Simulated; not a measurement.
## Property card for ZrIr

Computed with DFT PBE, scalar-relativistic, plane waves, PAW.

Cutoff 420 eV; k points 12×12×12 on the computed 2-atom cell (Γ-centred); Gaussian smearing, width 0.10 eV; no spin polarisation.

The structure is relaxed at this level of theory with its symmetry kept. Whether it is the stable form of this composition wasn't checked.

```yaml
crystal:
  lattice:
    - [3.30450, 0.00000, 0.00000]
    - [0.00000, 3.30450, 0.00000]
    - [0.00000, 0.00000, 3.30450]
  atoms:
    - { symbol: Zr, position: [0.50000, 0.50000, 0.50000] }
    - { symbol: Ir, position: [0.00000, 0.00000, 0.00000] }
```

| Item | Value |
| --- | --- |
| Space group | Pm-3m (No. 221) |
| Volume per atom | 18.04 Å³ |
| Formation energy from the elements' standard states (uncorrected) | -0.781 eV/atom |
| Kohn–Sham band gap | none (metal) |
| Density of states at the Fermi level | 1.87 states/eV per cell |
| Löwdin character within 0.5 eV of the Fermi level | Ir 5d 44 %, Zr 4d 42 %, unprojected 5 % |
| Bulk modulus | 190 GPa |
| Its pressure derivative | 4.4 |
| Bader charges (e) | Zr (1 in the cell) 1.59, Ir (1 in the cell) -1.59 |

Spin-orbit coupling is left out, which matters for the bands of heavy elements.

Cost: 11 of the runs behind this needed 2.1 to 16 s of wall time each (median 2.9 s), on 1 to 2 threads of Arm Neoverse V2 (where recorded). Among them: PBE single point (8 runs), 2.1 to 16 s each on one thread; PBE cell relaxation, 13 s on one thread. Each time covers all that its run computed. Some hosts were shared with other jobs. The program was a development build.
